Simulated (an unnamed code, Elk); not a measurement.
## YbAg: computed DOS

```xyz
2
Lattice="3.6787 0.0000 0.0000 0.0000 3.6787 0.0000 0.0000 0.0000 3.6787" Properties=species:S:1:pos:R:3 pbc="T T T"
Yb    1.8394    1.8394    1.8394
Ag    0.0000    0.0000    0.0000
```

The cell is COD entry 2310067, as deposited and not checked against the literature; nothing was relaxed.

Where the f shell is localised, expect the real compound to differ from this run without U.

Spin–orbit coupling is left out, though it moves levels of the heavy atoms by tenths of an eV or more.

These are results of Elk 11.2.3 with local patches, DFT, PBE, all-electron APW+lo, Dirac cores, scalar-relativistic bands, not measurements.

Sampling and basis: a Γ-centred 9×9×9 k mesh, Fermi–Dirac smearing of 0.0272 eV, R·Kmax = 8 on the mean sphere radius, lmax = 10, no spin polarisation; the unnamed code's LAPW agrees with Elk's plain run of this crystal in finding no gap (where the two part, Elk's levels and gaps are left out).

States per eV and cell, averaged over 0.4 eV, from -6.3 to 6.6 eV, with energies (bin centres) from the Fermi level; empty bins are left out. The partial columns, the largest 3 alone, are parts inside the muffin-tin spheres by angular momentum, or the part between the spheres (interstitial), summed over atoms of an element.

```
E (eV)  total   Yb f   Ag d  interstitial
  -6.2   0.03   0.00   0.00          0.02
  -5.8   0.14   0.00   0.01          0.08
  -5.4   0.88   0.00   0.50          0.23
  -5.0   8.07   0.01   6.59          1.07
  -4.7  12.73   0.03  11.21          1.17
  -4.3   4.68   0.01   4.12          0.41
  -3.9   0.80   0.00   0.46          0.19
  -3.5   0.51   0.00   0.10          0.22
  -3.1   0.65   0.00   0.10          0.30
  -2.7   0.74   0.00   0.09          0.34
  -2.3   0.78   0.01   0.09          0.35
  -2.0   0.75   0.01   0.08          0.33
  -1.6   0.63   0.03   0.05          0.28
  -1.2   0.60   0.09   0.04          0.25
  -0.8   1.23   0.53   0.05          0.36
  -0.4  23.77  22.43   0.11          0.74
   0.0  13.50  12.15   0.09          0.70
   0.4   1.67   0.46   0.07          0.60
   0.7   1.18   0.12   0.06          0.53
   1.1   1.33   0.05   0.08          0.62
   1.5   1.84   0.02   0.11          0.81
   1.9   1.38   0.01   0.08          0.58
   2.3   0.80   0.01   0.05          0.33
   2.7   2.12   0.03   0.10          0.83
   3.1   1.85   0.03   0.08          0.70
   3.4   2.00   0.03   0.07          0.72
   3.8   1.76   0.03   0.07          0.63
   4.2   1.43   0.02   0.08          0.50
   4.6   1.84   0.02   0.13          0.60
   5.0   1.90   0.02   0.13          0.56
   5.4   1.39   0.02   0.08          0.40
   5.8   0.92   0.01   0.04          0.26
   6.1   0.69   0.01   0.02          0.19
   6.5   0.99   0.02   0.02          0.25
```

Task: Which of the resolved shells contributes most within 0.3 eV of the Fermi level?

Result: Yb f, with 86 % of all states there; Yb d follows with 2 %.

Task: Where is the centre of the filled Yb f states between -15 eV and the top of the filled states?

Result: -0.33 eV from the Fermi level.

Wall time with 2 atoms in the input: unnamed code, 40 s, on one thread (processor not recorded). The unnamed code was a development build.
